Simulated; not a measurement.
KCl (Sylvite): the effect of functional

The system is KCl (Sylvite).

```
CELL_PARAMETERS angstrom
0.00000 3.14647 3.14647
3.14647 0.00000 3.14647
3.14647 3.14647 0.00000
ATOMIC_POSITIONS crystal
K 0.00000 0.00000 0.00000
Cl 0.50000 0.50000 0.50000
```

Alike in all runs:

* Program: an electronic-structure code
* Task: band structure
* Potentials or basis: all-electron LAPW, scalar-relativistic
* Basis error allowed: 0.001 eV/atom
* k mesh: 7 × 7 × 7
* Occupations: fermi-dirac, width 0.05 eV
* Spin: no spin polarisation

```tsv
functional	cutoff	gap on the mesh (eV)	pressure (GPa)
LDA	139 eV (chosen from the basis error)	?	?
PBEsol	140 eV (chosen from the basis error)	5.03	-0.4
r2SCAN	139 eV (chosen from the basis error)	5.83	0.0
```

Question: What does the run with functional LDA give?

Answer: gap on the mesh 4.74 eV; pressure -2.0 GPa.

Runs at the PBE level aren't shown here.

Timing: 3 timed runs behind this (inputs of 2 atoms) took 8.6 to 13 s of wall time each, on one thread of AMD EPYC 7R43 (Zen 3). The hosts were shared with other jobs. The program was a development build.
